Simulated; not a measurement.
# BaF2 (Frankdicksonite) (Fm-3m): notebook

One crystal, BaF2 (Frankdicksonite), is run at these levels: revPBE+D4, BLYP+D3(BJ), BLYP+D4, PBE; tasks: relaxation of cell and atoms, single point.

Everything below comes from runs of the program. Logs are shortened: lines on timing, memory, paths and dates and some standing lists are left out, and cuts for length are marked.

## (1) The structure

Symmetry: Fm-3m, No. 225, cubic system. The conventional cell has a = 6.200 Å, b = 6.200 Å, c = 6.200 Å, α = 90.00°, β = 90.00°, γ = 90.00°. Ba (site symmetry m-3m) has 8 F at 2.68 Å as nearest neighbours. F (site symmetry -43m) has 4 Ba at 2.68 Å as nearest neighbours.

## (2) Relaxation of cell and atoms, revPBE+D4

Contents of input.yaml:

```yaml
crystal:
  lattice:
    - [0.0, 3.10005, 3.10005]
    - [3.10005, 0.0, 3.10005]
    - [3.10005, 3.10005, 0.0]
  atoms:
    - { symbol: Ba, position: [0.0, 0.0, 0.0] }
    - { symbol: F, position: [0.75, 0.75, 0.75] }
    - { symbol: F, position: [0.25, 0.25, 0.25] }
hamiltonian:
  xc: revpbe
  pseudopotentials: { kind: paw }
  dispersion: d4
kpoints:
  mp_grid: { grid: [8, 8, 8] }
scf:
  occupations: { method: fermi_dirac, width: 0.05 }
output:
  forces: true
  stress: true
relax:
  f_tol: 0.01
  max_steps: 40
  cell: { stress_tol: 0.05 }
```

Potentials or basis: built-in PAW.

Started as:

```bash
$ dft run input.yaml --threads 2 --pin off --max-ram 5632MiB --backend cpu --events-out ev --progress --plain --runs-dir out
```

Standard output:

```text
Warning: RAYON_NUM_THREADS=2 ignored (pool sized by the plan → 2); use --threads N
Engine: dft, aarch64-unknown-linux-gnu
Pseudopotentials: kind: paw
Pseudopotential: Ba, paw, valence charge 10, recommended cutoff 420 eV (normal), Ba.paw
Pseudopotential: F, paw, valence charge 7, recommended cutoff 420 eV (normal), F.paw
Functional definition: revPBE
  parameter kappa = 1.245
  parameter beta = 0.06672455060314922
  exchange = pbe_x(kappa = kappa, mu = beta*pi^2/3)
  correlation = pbe_c(beta = beta)
Crystal: 3 atoms, lattice volume = 59.585 Å³
Basis set: ecut = 420 eV, 1211 PW (Γ), exchange–correlation on 60×60×60 points (8 copies of the dense FFT grid, shifted against one another)
Bands: 16, of which v1, the nominal top of the filled ones, is band 12 counted from 1 (11 counted from 0)
Symmetry: 48 space group operations
Space group: Fm-3m (ITA 225), of the structure as read, at distance tolerance 3.9e-5 Å
k-points: 29 of 512
Non-local potential: Ba, projectors of the file, l = 0: 3, l = 1: 2, l = 2: 2, l = 3: 2
Non-local potential: F, projectors of the file, l = 0: 2, l = 1: 2, l = 2: 1
PAW form: soft (Blöchl's): semilocal exchange-correlation on the pseudo side does not see the compensation charge
PAW frozen core: Ba, regenerated for the run's functional, and the local potential with it (the file was generated under x = pbe(κ = 0.804, μ = 0.2195149727645171), c = pbe(β = 0.06672455060314922))
PAW frozen core: F, regenerated for the run's functional, and the local potential with it (the file was generated under x = pbe(κ = 0.804, μ = 0.2195149727645171), c = pbe(β = 0.06672455060314922))
PAW one-centre angular grid: Ba, 194 points (default); XC on 64 Gauss nodes
PAW one-centre angular grid: F, 110 points (default); XC on 64 Gauss nodes
Initial density: superposition of atomic densities (neutral atoms: chi_scale 0, normalization atom), corrected by the library's trained network
Initial wavefunctions: pseudopotential atomic-orbital guess
Functional: x = revpbe(κ = 1.245, μ = 0.2195149727645171), c = pbe(β = 0.06672455060314922)
SCF iter   1: F=—  HF=-7582.758753 eV  |F-HF|=—  |Δ(HF+E_count)|=         —  Δρ=3.94e-3  dr2=9.24e-3  ethr=1.77e-3  ⟨swp⟩=7.8  Hψ=3242  notcnv=0
preconditioner: auto → none  [insulator: Δε(μ)=7.166 eV  Ē_g=16.915 eV  σ=0.050 eV  W_gap=1.00  n_scr=14 (ndim 8)  ℏωp=23.6 eV  f_vac=0.138  D(μ)=0.00/eV (n_scr^D=0)  ε∞_Penn≈2.9]
SCF iter   2: F=—  HF=-7582.758946 eV  |F-HF|=—  |Δ(HF+E_count)|=   1.93e-4  Δρ=3.49e-3  dr2=3.57e-3  ethr=3.85e-5  ⟨swp⟩=2.0  Hψ=1127  notcnv=0
SCF iter   3: F=—  HF=-7582.758024 eV  |F-HF|=—  |Δ(HF+E_count)|=   9.22e-4  Δρ=7.82e-4  dr2=2.29e-4  ethr=1.49e-5  ⟨swp⟩=2.0  Hψ=683  notcnv=0
SCF iter   4: F=—  HF=-7582.758161 eV  |F-HF|=—  |Δ(HF+E_count)|=   1.37e-4  Δρ=2.11e-4  dr2=2.76e-5  ethr=9.53e-7  ⟨swp⟩=2.0  Hψ=767  notcnv=0
SCF iter   5: F=—  HF=-7582.758279 eV  |F-HF|=—  |Δ(HF+E_count)|=   1.18e-4  Δρ=2.51e-5  dr2=2.50e-7  ethr=1.15e-7  ⟨swp⟩=2.9  Hψ=782  notcnv=0
SCF iter   6: F=-7582.758279 eV  HF=-7582.758279 eV  |F-HF|=2.17e-8  |Δ(HF+E_count)|=   8.14e-8  Δρ=6.60e-6  dr2=1.88e-8  ethr=4.17e-10  ⟨swp⟩=5.0  Hψ=1820  notcnv=0
SCF 1 converged in 6 iterations: F = -7582.758279 eV  dr2 = 1.88e-8
relax step   1: F+E_penalty+E_count = -7582.75827890 eV  Δ(F+E_penalty+E_count) = +0.000e0 eV  max|allowed force component| = 8.481e-18 eV/Å  Δτ_max = 0.0000 Å  P = +1.817 GPa  Ω = 59.585 Å³  (6 SCF iters, dr2 threshold 1.00e-7 eV, accepted)
[... 13 lines left out ...]
relax step   5: F+E_penalty+E_count = -7582.76923792 eV  Δ(F+E_penalty+E_count) = -4.760e-3 eV  max|allowed force component| = 5.089e-17 eV/Å  Δτ_max = 0.0000 Å  P = +0.171 GPa  Ω = 61.404 Å³  stress off target by 1.71e-1 GPa  SCF on the basis re-selected at this cell (its energy is not comparable with the rows above)  (6 SCF iters)
[... 10 lines left out ...]
relax step   6: F+E_penalty+E_count = -7582.76895804 eV  Δ(F+E_penalty+E_count) = +2.799e-4 eV  max|allowed force component| = 4.395e-17 eV/Å  Δτ_max = 0.0000 Å  P = +0.018 GPa  Ω = 61.583 Å³  energy of the carried Pulay correction = -3.852e-4 eV  (5 SCF iters, dr2 threshold 7.34e-8 eV, accepted)
[... 9 lines left out ...]
relax step   7: F+E_penalty+E_count = -7582.76957299 eV  Δ(F+E_penalty+E_count) = -6.149e-4 eV  max|allowed force component| = 6.245e-17 eV/Å  Δτ_max = 0.0000 Å  P = +0.026 GPa  Ω = 61.583 Å³  stress off target by 2.56e-2 GPa  SCF on the basis re-selected at this cell (its energy is not comparable with the rows above)  (5 SCF iters)
basis re-selected at this cell: Δ(F+E_penalty+E_count) = -6.149e-4 eV, ΔP = +0.008 GPa vs the last step (what re-selecting the basis moved, of the pressure what is left beyond the Pulay correction that the steps carried, after the strain that the cell walked since its last selection, with what the two solves' SCF thresholds leave and, on support functions, any second-order correction that the steps lacked; it is no measure of the basis error at this ecutwfc). This SCF's stress stands 2.56e-2 GPa from its target on what of the cell is left free (relax.cell.stress_tol is 5.00e-2 GPa) and its largest allowed force component is 6.25e-17 eV/Å (relax.f_tol is 1.00e-2 eV/Å): within both
SCF converged after 5 iterations
Free energy (F): -7582.769573 eV
Harris-Foulkes:  -7582.769573 eV  (|F-HF|=2.55e-11)
Internal energy: -7582.769573 eV  (E = F + TS)
E sigma→0 (E₀):  -7582.769573 eV
Fermi energy:    6.594662 eV
--- Per-component energies (eV) ---
  E_band       = -106.219012
  E_kinetic    = 584.407273
  E_local      = -1574.288632  (includes V_loc(G=0)·N_el)
  E_nonlocal   = 201.477295
  E_hartree    = 595.973876
  E_xc         = -331.351041
  E_vxc        = -343.602882  (∫ρ·V_xc dr)
  E_paw        = -5635.186149  (= ΣΔE_a)
  E_vpaw       = -166.163992  (= ΣTr[D̂ρ^β])
  E_aug_tail   = 0.004150  (compensation charges beyond the density's cutoff)
  E_ewald      = -1423.204039
  E_disp       = -0.533836  (pairwise vdW)
  E_core_change = -0.068471  (= ΣΔE_core)
  E_smearing   = -0.000000  (= −TS)
  E_closure    = 0.000000  (closes the sum)
  Σ components = -7582.769573   (vs F -7582.769573, Δ=0.00e0)
--- Forces (eV/Å), atoms counted from 1 ---
  atom   1  Ba    -0.00000000     0.00000000     0.00000000
  atom   2  F     -0.00000000    -0.00000000    -0.00000000
  atom   3  F      0.00000000     0.00000000     0.00000000
  max |Σ_I F_I| component: 1.16e-17 eV/Å
--- Stress (GPa, compression-positive) ---
        0.025646      -0.000000      -0.000000
       -0.000000       0.025646       0.000000
       -0.000000       0.000000       0.025646
  P = ⅓ Tr σ = 0.0256 GPa (0.256 kbar)
--- Relaxed structure (5 steps of the walk, 4 accepted, 2 SCFs on fresh bases) ---
  F+E_penalty+E_count = -7582.76957299 eV   max|allowed force component| = 6.245e-17 eV/Å   (the final SCF, on the basis selected at the relaxed cell)
  cell:  # Å, volume = 61.5834 Å³
    - [-5.318294573238981e-34, 3.1343285708313706, 3.1343285708313706]
    - [3.1343285708313706, 5.764139626117346e-34, 3.1343285708313706]
    - [3.1343285708313706, 3.1343285708313706, 3.184607520559744e-34]
  atoms:
    - { symbol: Ba, position: [-3.313339454094525e-35, 1.6588793203927362e-35, -2.370737105894165e-35] }
    - { symbol: F, position: [0.75, 0.75, 0.75] }
    - { symbol: F, position: [0.25, 0.25, 0.25] }
```

It took 6.8 s on 2 threads of Arm Neoverse V1, shared host; peak memory 0.34 GiB.

Results:

* Free energy: -7582.7696 eV
* Relaxed volume: 20.53 Å³/atom
* Relaxed cell: a = 4.433 Å, b = 4.433 Å, c = 4.433 Å, α = 60.00°, β = 60.00°, γ = 60.00°
* Space group after relaxing (to 0.05 Å): Fm-3m (No. 225)
* Energy gained by relaxing: 3.8 meV/atom
* Ionic steps: 6
* Pressure after relaxing: 0.0 GPa
* Band gap on the k mesh: 6.97 eV

The path:
| step | energy change (eV) | largest force (eV/Å) | volume (Å³) |
| --- | --- | --- | --- |
| 1 | 0.0000 | 0.0000 | 59.58 |
| 2 | -0.0060 | 0.0000 | 61.47 |
| 3 | -0.0062 | 0.0000 | 61.40 |
| 4 | -0.0110 | 0.0000 | 61.40 |
| 5 | -0.0107 | 0.0000 | 61.58 |
| 6 | -0.0113 | 0.0000 | 61.58 |

Final structure:
```
Ba F
1.0
     0.00000    3.13433    3.13433
     3.13433    0.00000    3.13433
     3.13433    3.13433    0.00000
Ba F
1 2
Cartesian
  0.0000 0.0000 0.0000
  4.7015 4.7015 4.7015
  1.5672 1.5672 1.5672
```

Caveat: the plane-wave basis is chosen anew once the cell has moved, so the energies of steps on either side of that aren't comparable; the pressure holds a Pulay correction of +0.3 GPa for the finite cutoff; spin-orbit coupling is left out, which moves the levels of the heavy elements; the PAW data sets come from PBE, with cores solved anew for the run's functional, which leaves a small shift of forces and pressure. Zero-point motion and thermal expansion aren't in these numbers.

## (3) Relaxation of cell and atoms, BLYP+D3(BJ)

Edit input.yaml of step 2 so:

```diff
@@ -10,5 +10,5 @@
 hamiltonian:
-  xc: revpbe
+  xc: blyp
   pseudopotentials: { kind: paw }
-  dispersion: d4
+  dispersion: d3bj
 kpoints:
```

Potentials or basis: built-in PAW.

Started as:

```bash
$ dft run input.yaml --threads 2 --pin off --max-ram 5632MiB --backend cpu --events-out ev --progress --plain --runs-dir out
```

Run time: 5.6 s. Hardware: 2 threads of Arm Neoverse V1, shared host; peak memory 0.34 GiB.

Results (log left out):

```
Free energy                            : -7597.3619 eV
Relaxed volume                         : 20.11 Å³/atom
Relaxed cell                           : a = 4.402 Å, b = 4.402 Å, c = 4.402 Å, α = 60.00°, β = 60.00°, γ = 60.00°
Space group after relaxing (to 0.05 Å) : Fm-3m (No. 225)
Energy gained by relaxing              : 0.5 meV/atom
Ionic steps                            : 5
Pressure after relaxing                : 0.0 GPa
Band gap on the k mesh                 : 6.84 eV
```

Step by step:
```
step  energy change (eV)  largest force (eV/Å)  volume (Å³)
   1              0.0000                0.0000        59.58
   2              0.0006                0.0000        60.27
   3             -0.0016                0.0000        60.27
   4             -0.0014                0.0000        60.33
   5             -0.0016                0.0000        60.33
```

Final structure:
```
CELL_PARAMETERS angstrom
0.00000 3.11283 3.11283
3.11283 0.00000 3.11283
3.11283 3.11283 0.00000
ATOMIC_POSITIONS crystal
Ba 0.00000 0.00000 0.00000
F 0.75000 0.75000 0.75000
F 0.25000 0.25000 0.25000
```

Caveat: the plane-wave basis is chosen anew once the cell has moved, so the energies of steps on either side of that aren't comparable; the pressure holds a Pulay correction of +0.5 GPa for the finite cutoff; spin-orbit coupling is left out, which moves the levels of the heavy elements; the PAW data sets come from PBE, with cores solved anew for the run's functional, which leaves a small shift of forces and pressure.

## (4) Relaxation of cell and atoms, BLYP+D4

Edit input.yaml of step 3 so:

```diff
@@ -12,3 +12,3 @@
   pseudopotentials: { kind: paw }
-  dispersion: d3bj
+  dispersion: d4
 kpoints:
```

Started as:

```bash
$ dft run input.yaml --threads 2 --pin off --max-ram 5632MiB --backend cpu --events-out ev --progress --plain --runs-dir out
```

Wall time 6.2 s (2 threads of Arm Neoverse V1, shared host); peak memory 0.34 GiB.

It converged, with:

```yaml
Free_energy: -7597.0474 eV
Relaxed_volume: 20.38 Å³/atom
Relaxed_cell: a = 4.422 Å, b = 4.422 Å, c = 4.422 Å, α = 60.00°, β = 60.00°, γ = 60.00°
Space_group_after_relaxing_to_0.05_Å: Fm-3m (No. 225)
Energy_gained_by_relaxing: 2.4 meV/atom
Ionic_steps: 5
Pressure_after_relaxing: 0.0 GPa
Band_gap_on_the_k_mesh: 6.78 eV
```

The path:
| step | energy change (eV) | largest force (eV/Å) | volume (Å³) |
| --- | --- | --- | --- |
| 1 | 0.0000 | 0.0000 | 59.58 |
| 2 | -0.0019 | 0.0000 | 61.02 |
| 3 | -0.0070 | 0.0000 | 61.02 |
| 4 | -0.0067 | 0.0000 | 61.13 |
| 5 | -0.0071 | 0.0000 | 61.13 |

Final structure:
```
CELL_PARAMETERS angstrom
0.00000 3.12654 3.12654
3.12654 0.00000 3.12654
3.12654 3.12654 0.00000
ATOMIC_POSITIONS crystal
Ba 0.00000 0.00000 0.00000
F 0.75000 0.75000 0.75000
F 0.25000 0.25000 0.25000
```

Caveat: the plane-wave basis is chosen anew once the cell has moved, so the energies of steps on either side of that aren't comparable; the pressure holds a Pulay correction of +0.5 GPa for the finite cutoff; spin-orbit coupling is left out, which moves the levels of the heavy elements; the PAW data sets come from PBE, with cores solved anew for the run's functional, which leaves a small shift of forces and pressure. As with any semilocal functional, this BLYP gap is likely too small.

## (5) Single point, PBE

Contents of input.yaml:

```yaml
crystal:
  lattice:
    - [0.0, 3.10005, 3.10005]
    - [3.10005, 0.0, 3.10005]
    - [3.10005, 3.10005, 0.0]
  atoms:
    - { symbol: Ba, position: [0.0, 0.0, 0.0] }
    - { symbol: F, position: [0.75, 0.75, 0.75] }
    - { symbol: F, position: [0.25, 0.25, 0.25] }
hamiltonian:
  xc: pbe
  pseudopotentials: { kind: paw }
kpoints:
  mp_grid: { grid: [8, 8, 8] }
scf:
  occupations: { method: gaussian, width: 0.029 }
output:
  forces: true
  stress: true
  eigenvalues: true
  write_density: true
  write_potential: true
  elf: true
  volumetric_format: npy
```

Started as:

```bash
$ dft run input.yaml --threads 2 --pin off --max-ram 5632MiB --backend cpu --events-out ev --progress --plain --runs-dir out
```

Wall time 1.3 s (2 threads of Arm Neoverse V1, shared host); peak memory 0.32 GiB.

The run converged. Its results:

| Item | Value |
| --- | --- |
| Free energy | -7572.4043 eV |
| Pressure | 1.3 GPa |
| Band gap on the k mesh | 6.83 eV, indirect (least direct gap 6.93 eV) |

Levels at points of the mesh, in eV from the valence-band top:
| k point | band 9 | band 10 | band 11 | band 12 | band 13 | band 14 | band 15 | band 16 |
| --- | --- | --- | --- | --- | --- | --- | --- | --- |
| (0.00, 0.00, 0.00) | -1.48 | -0.10 | -0.10 | -0.10 | 6.83 | 9.27 | 9.27 | 11.46 |
| (0.00, 0.00, -0.50) | -0.65 | -0.36 | -0.18 | -0.18 | 9.18 | 9.26 | 9.26 | 9.55 |
| (0.00, -0.50, -0.50) | -0.35 | -0.33 | -0.33 | -0.16 | 7.31 | 9.08 | 10.76 | 12.03 |

Caveat: the pressure holds a Pulay correction of +0.4 GPa for the finite cutoff; spin-orbit coupling is left out, which moves the levels of the heavy elements.

## (6) Single point, PBE

Edit input.yaml of step 5 so:

```diff
@@ -15,3 +15,3 @@
 scf:
-  occupations: { method: gaussian, width: 0.029 }
+  occupations: { method: gaussian, width: 0.03 }
 output:
```

Potentials or basis: built-in PAW.

Started as:

```bash
$ dft run input.yaml --threads 2 --pin off --max-ram 5632MiB --backend cpu --events-out ev --progress --plain --runs-dir out
```

Run time: 1.4 s. Hardware: 2 threads of Arm Neoverse V1, shared host; peak memory 0.33 GiB.

The run converged. Its results:

* Free energy: -7572.4043 eV
* Pressure: 1.3 GPa
* Band gap on the k mesh: 6.83 eV, indirect (least direct gap 6.93 eV)

Levels at points of the mesh, in eV from the valence-band top:
| k point | band 8 | band 9 | band 10 | band 11 | band 12 | band 13 | band 14 | band 15 | band 16 |
| --- | --- | --- | --- | --- | --- | --- | --- | --- | --- |
| (0.00, 0.00, 0.00) | -1.48 | -1.48 | -0.10 | -0.10 | -0.10 | 6.83 | 9.27 | 9.27 | 11.46 |
| (0.00, 0.00, -0.50) | -1.07 | -0.65 | -0.36 | -0.18 | -0.18 | 9.18 | 9.26 | 9.26 | 9.55 |
| (0.00, -0.50, -0.50) | -0.35 | -0.35 | -0.33 | -0.33 | -0.16 | 7.31 | 9.08 | 10.76 | 12.03 |

Caveat: the pressure holds a Pulay correction of +0.4 GPa for the finite cutoff; spin-orbit coupling is left out, which moves the levels of the heavy elements. A k mesh can miss the band edges.

## (7) Summary

| task | level | cell | smearing | gap on the mesh (eV) | pressure (GPa) | relaxed volume (Å³/atom) |
| --- | --- | --- | --- | --- | --- | --- |
| relaxation of cell and atoms | revPBE+D4 | relaxed | fermi-dirac 0.05 eV | 6.97 | 0.0 | 20.53 |
| relaxation of cell and atoms | BLYP+D3(BJ) | relaxed | fermi-dirac 0.05 eV | 6.84 | 0.0 | 20.11 |
| relaxation of cell and atoms | BLYP+D4 | relaxed | fermi-dirac 0.05 eV | 6.78 | 0.0 | 20.38 |
| single point | PBE | as given | gaussian 0.029 eV | 6.83 | 1.3 | - |
| single point | PBE | as given | gaussian 0.03 eV | 6.83 | 1.3 | - |

Alike in all rows: potentials or basis built-in PAW; no spin polarisation; k mesh 8 × 8 × 8; cutoff (eV) 420.

Caveats: spin-orbit coupling is left out, which moves the levels of the heavy elements; the plane-wave basis is chosen anew once the cell has moved, so the energies of steps on either side of that aren't comparable (some runs); the PAW data sets come from PBE, with cores solved anew for the run's functional, which leaves a small shift of forces and pressure (some runs).

Absolute energies hang on the potentials; compare differences alone.
